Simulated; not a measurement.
A plane-wave DFT run (scalar-relativistic PAW potentials unless the input names others): input and command.

```yaml
crystal:
  lattice:
    - [-3.0261888788, 3.0261888788, 2.4416174514]
    - [3.0261888788, -3.0261888788, 2.4416174514]
    - [3.0261888788, 3.0261888788, -2.4416174514]
  atoms:
    - { symbol: Al, position: [0.6587211841, 0.1587211841, 0.8174423682] }
    - { symbol: Al, position: [0.1587211841, 0.3412788159, 0.5] }
    - { symbol: Al, position: [0.3412788159, 0.8412788159, 0.1825576318] }
    - { symbol: Al, position: [0.8412788159, 0.6587211841, 0.5] }
    - { symbol: Cu, position: [0.25, 0.25, 0.0] }
    - { symbol: Cu, position: [0.75, 0.75, 0.0] }
basis:
  ecutwfc: 500
kpoints:
  mp_grid: { grid: [10, 10, 10] }
hamiltonian:
  xc: r2scan
  hubbard: { sites: [{ species: Al, l: f, u_eff: 4.0 }] }
scf:
  occupations: { method: gaussian, width: 0.1 }
  max_iter: 50
output:
  forces: true
  eigenvalues: true
  stress: true
```

```bash
dft run input.yaml --threads 1 --pin off --max-ram 2560MiB --backend cpu --events-out ev --progress --plain --runs-dir out
```

Problem. What is wrong with this input?

Solution. The program refuses it, because of a U on a shell that isn't there (hamiltonian.hubbard: not typed → {"sites": [{"species": "Al", "l": "f", "u_eff": 4.0}]}). Without that key it is accepted.

Abridged log:
```
Error: inconsistent input (hamiltonian.hubbard.sites[].l, hamiltonian.hubbard.sites[].shell): the file of Al doesn't list 4f, and it can't be added: PBE doesn't bind the shell 4f of the free atom, whose level lies at +1.02 eV. Type an atom or ion with it (hamiltonian.pseudopotentials.projection_atoms), take another file or name another shell
```